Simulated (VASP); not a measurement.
Set up this calculation in VASP 6.6.1, as the native input.

```yaml
Task: single point
Functional: LDA
Potentials_or_basis: VASP PAW LDA potentials, release 64 (H, C)
Cutoff: 520 eV
k_mesh: 6 × 6 × 6
Occupations: gaussian, width 0.05 eV
Spin: no spin polarisation
Dipole_correction: no
Further_INCAR_settings: ALGO = Normal; EDIFF = 1e-07; NBANDS = 12
```

The structure of H4C lies in POSCAR:

```
H4C
1.0
   -2.4789246809      2.4789246809      2.4789246809
    2.4789246809     -2.4789246809      2.4789246809
    2.4789246809      2.4789246809     -2.4789246809
H C
4 1
Direct
    0.0000000000      0.0000000000      0.7463128700
    0.7463128700      0.0000000000      0.0000000000
    0.0000000000      0.7463128700      0.0000000000
    0.2536871300      0.2536871300      0.2536871300
    0.0050425090      0.0050425090      0.0000000000
```

The cell comes from a database or a generator and needn't be the stable form of this composition.

The cell isn't the ideal one: all C atoms moved +0.025 Å, as atom 5 along Cartesian [0 0 1].

The input as run:

INCAR

```
SYSTEM = H4C
  PREC = Accurate
  ENCUT = 520
  EDIFF = 1E-7
  ISMEAR = 0
  SIGMA = 0.05
  LREAL = .False.
  LASPH = .True.
  NELM = 100
  ALGO = Normal
  ISIF = 2
  LWAVE = .False.
  LCHARG = .False.
  GGA = CA
  NBANDS = 12
```

KPOINTS

```
Automatic mesh
0
Gamma
  6 6 6
  0 0 0
```

Potentials or basis: VASP PAW LDA potentials, release 64 (H, C).

Run with:

```bash
$ cat potpaw_LDA.64/H/POTCAR potpaw_LDA.64/C/POTCAR > POTCAR
$ mpirun -np 1 vasp_std > vasp.out
```

Results of the run:

The pressure is 0.7 GPa and the largest force is 1.266 eV/Å. The band gap on the k mesh is 7.12 eV, direct.

Caveat: forces of over 1 eV/Å show positions far from the minimum, so gaps and moduli don't describe the material at rest.

Wall time 14 s on 1 thread of Intel(R) Xeon(R) 6975P-C (Granite Rapids) (shared host), peak memory 0.15 GiB.
